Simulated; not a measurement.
Stability checks on a candidate for Al3FeSi2

It was relaxed at this level from a Materials Project cell.

The calculation used DFT PBE, scalar-relativistic, plane waves, PAW. The final run on the 12-atom cell used 420 eV, a Γ-centred 10×10×10 mesh, 0.10 eV smearing and no spin polarisation.

```xyz
12
Lattice="-3.0298 3.0298 4.7707 3.0298 -3.0298 4.7707 3.0298 3.0298 -4.7707" Properties=species:S:1:pos:R:3 pbc="T T T"
Al    0.0000    0.0000    4.7499
Al    0.0000    0.0000    9.5206
Al    0.9771    2.0527    1.3826
Al    2.0527    0.9771    6.1532
Al   -0.9771    2.0527    6.1532
Al    4.0069    0.9771    1.3826
Fe    0.0000    0.0000    7.1974
Fe    0.0000    0.0000    2.4268
Si    2.1416    0.8882    3.3777
Si    0.8882    2.1416   -1.3929
Si    3.9180    0.8882   -1.3929
Si   -0.8882    2.1416    3.3777
```

The zero of energy is the elements' standard structures at the same level; no fitted shifts are applied.

Q: These tests were run: energy against the elements; random kick, then relaxation without symmetry; phonons at Γ. What do they show?

A:

```
                                         test                        result
                  energy against the elements                 −0.23 eV/atom
random kick, then relaxation without symmetry                       returns
                                 phonons at Γ  lowest optical mode 137 cm⁻¹
```

It fails none of these tests. Competing phases weren't compared here. Phonons away from Γ weren't computed.

Trial moments died out on the coarse mesh, so the last step has no spin; another magnetic start might hold. The kick test ran on a coarse mesh. The run for the phonons used a 10×10×10 k mesh and Fermi–Dirac smearing of 0.15 eV.

Wall-clock times, where recorded: PBE single point (12 atoms), 4.9 s; PBE cell relaxation (12 atoms), 53 s; PBE phonon run, 12 min. They ran on 4 threads of Intel Xeon 6975P-C (Granite Rapids). Launch command: `dft run input.yaml --threads 4 --pin off --max-ram 8192MiB --backend cpu --events-out ev --progress --plain --runs-dir out`. The times give a sense of scale, and aren't a controlled comparison. The hosts were shared, so the times are rough. The program was a development build.
